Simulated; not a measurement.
## Cu₂As: strain energy, fitted

Cu₂As, P4/nmm, a = 3.820 Å, c = 5.937 Å. The structure is a Materials Project entry; whether it is the stable form wasn't checked. The program: PBE, PAW, 420 eV, Γ-centred 10×10×6 mesh on 6 atoms, Gaussian smearing 0.10 eV; no spin polarisation. Series: shear of c along a, cell held, atoms relaxed; x is the strain in per cent (engineering shear). y is the free energy over the unstrained cell, V0 = 14.438 Å³/atom. Symmetry makes y even in x.

| x (%) | y (meV/atom) |
| --- | --- |
| 0.0 | 0.00 |
| 1.5 | 0.20 |
| 3.0 | 0.77 |
| 4.5 | 1.72 |
| 6.0 | 3.01 |
| 9.0 | ? |

Fit y = c2 x² + c4 x⁴ to the other rows, turn c2 into a modulus, and predict the missing energy.

Least squares on the rows shown. y = 0.08658 x² − 8.235×10⁻⁵ x⁴. In eV per unit strain² c2 is 0.8658; this is the shear stiffness (E = ½ C V0 γ²): 2 × 0.8658 × 160.2 / (14.438) = 19.2 GPa. At x = 9.0 the fit asked for gives 6.47 meV/atom. The run gave 6.77 meV/atom, so the fit is 0.30 meV/atom too low, 4.4 % of the span of the series, against an rms of 0.003 meV/atom on the fitted rows. The row lies outside the fitted range. With a term in x⁶ added, a fit to the same known rows predicts 6.51 meV/atom, no real gain.

Wall time of the runs with 6 atoms in the input, where recorded: PBE single point, 18 s; PBE relaxation (5 runs), 3 to 3.8 min each. They ran on one thread (processor not recorded). Each time covers all that its run computed. The program was a development build.
